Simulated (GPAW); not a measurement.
The system is TiSi.

```xyz
2
Lattice="1.8162 -2.1176 0.0000 1.8162 2.1176 0.0000 0.0000 0.0000 3.8039" Properties=species:S:1:pos:R:3 pbc="T T T"
Ti    1.8162    0.0000    0.0000
Si    0.0000    0.0000    1.9020
```

The cell comes from a database or a generator and needn't be the stable form of this composition.

| Item | Value |
| --- | --- |
| Program | GPAW 26.7.0 |
| Task | relaxation of cell and atoms |
| Functional | PBEsol |
| Potentials or basis | PAW data sets generated in the run's folder for this functional |
| Cutoff | 600 eV |
| Basis | pw |
| k mesh | 8 × 8 × 6 |
| Occupations | fermi-dirac, width 0.05 eV |
| Spin | no spin polarisation |

At the start: pressure -4.0 GPa; volume 14.63 Å³/atom.

How do energy, volume and symmetry change on relaxing?

Over 6 steps the energy falls by 8.6 meV/atom and the volume is 14.11 Å³/atom (-3.5 %); space group Cmmm (No. 65, to 0.05 Å).

The path:
```tsv
step	energy change (eV)	largest force (eV/Å)	pressure (GPa)	volume (Å³)
1	0.0000	0.0000	-3.97	29.26
2	-0.0046	0.0000	-2.98	29.03
3	-0.0106	0.0000	0.45	28.30
4	-0.0113	0.0000	0.51	28.27
5	-0.0168	0.0000	0.35	28.18
6	-0.0171	0.0000	0.04	28.23
```

Final structure:
```yaml
crystal:
  lattice:
    - [1.81914, -2.03482, 0.00000]
    - [1.81914, 2.03482, 0.00000]
    - [0.00000, 0.00000, 3.81271]
  atoms:
    - { symbol: Ti, position: [0.50000, 0.50000, 0.00000] }
    - { symbol: Si, position: [0.00000, 0.00000, 0.50000] }
```

Caveat: the real-space grid changes only in steps as the cell moves.

Run time: the PBEsol cell relaxation behind this (2 atoms in its input) took 97 s on one thread of Arm Neoverse V2. The host was shared, so the time is rough.
